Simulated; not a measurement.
A sublattice moved along a line in YCuTe$_{2}$

These are results of an electronic-structure code, DFT PBEsol, scalar-relativistic, plane waves, PAW, not measurements. Cutoff 420 eV, Γ-centred 9×9×6 k-points, Gaussian smearing of 0.05 eV. Spin–orbit coupling is left out, which matters for the heavy elements here. No spin polarisation. Energies are free energies at this smearing, counted from the undisturbed cell; pressure is positive in compression.

The starting cell (as given, not relaxed at this level; it stands at -2.5 GPa, and it needn't be the usual structure):

```yaml
crystal:
  lattice:
    - [4.35820, 0.00000, 0.00000]
    - [-2.17910, 3.77432, 0.00000]
    - [0.00000, 0.00000, 6.90057]
  atoms:
    - { symbol: Y, position: [0.00000, 0.00000, 0.99056] }
    - { symbol: Cu, position: [0.33333, 0.66667, 0.36533] }
    - { symbol: Te, position: [0.33333, 0.66667, 0.74514] }
    - { symbol: Te, position: [0.66667, 0.33333, 0.26497] }
```

Every Cu atom is moved by x along the Cartesian unit vector (0.000, 0.000, 1.000); the cell and all other atoms stay fixed.

```csv
x (Å),ΔE (meV/cell),force along x on the moved atoms (eV/Å),pressure (GPa),gap on the mesh (eV)
-0.5000,150.9,0.38,-1.5,0.55
-0.2500,51.3,0.37,-2.2,0.56
0.0000,0.0,-0.05,-2.5,0.57
0.1250,35.6,-0.56,-2.2,0.54
0.3750,420.8,-2.93,-0.1,0.57
0.5000,930.0,-5.43,2.3,0.62
```

Cost: 6 of the runs behind this (PBEsol single point; inputs of 4 atoms) took 13 to 14 s of wall time each (median 13 s), on one thread (processor not recorded). The program was a development build.
